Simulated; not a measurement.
LiO:

```
O Li
1.0
     2.53812    0.00000    0.00000
     0.00000    2.53812    0.00000
     0.00000    0.00000    2.53812
O Li
1 1
Direct
  0.00000 0.00000 0.00000
  0.50000 0.50000 0.50000
```

The cell comes from a database or a generator and needn't be the stable form of this composition.

Program: an electronic-structure code. Alike in all runs: potentials or basis built-in PAW; no spin polarisation; cell as given; k mesh 5 × 5 × 5; smearing fermi-dirac 0.05 eV; the mesh is coarse, so values aren't converged.

Task: Order these runs on this cell by their pressure, lowest first.
A. level B3LYP; cutoff (eV) 420
B. level HSE03; cutoff (eV) 420; points for each segment of the path 4
C. level r2SCAN50; cutoff (eV) 500
D. level HF; cutoff (eV) 420

Result: C (-15.8 GPa), D (-13.4 GPa), B (-9.8 GPa), A (-7.9 GPa).

Caveats: all runs use coarse meshes; an odd number of electrons without spin polarisation forces a metal; a magnetic or distorted state may lie lower; the PAW data sets come from PBE, with cores solved anew for the run's functional, which leaves a small shift of forces and pressure; the thresholds are loose for stress; so large a pressure means that the cell lies far from this level's equilibrium, or that cutoff or potentials fall short (some runs).

Time and hardware: 4 timed runs behind this (inputs of 2 atoms) took 4.7 to 7.4 s of wall time each, on 2 threads of AMD EPYC 7R13 (Zen 3) or Intel Xeon Platinum 8259CL (Skylake/Cascade Lake), plus one NVIDIA H100 GPU for 3 of the runs. The hosts were shared with other jobs. The program was a development build.
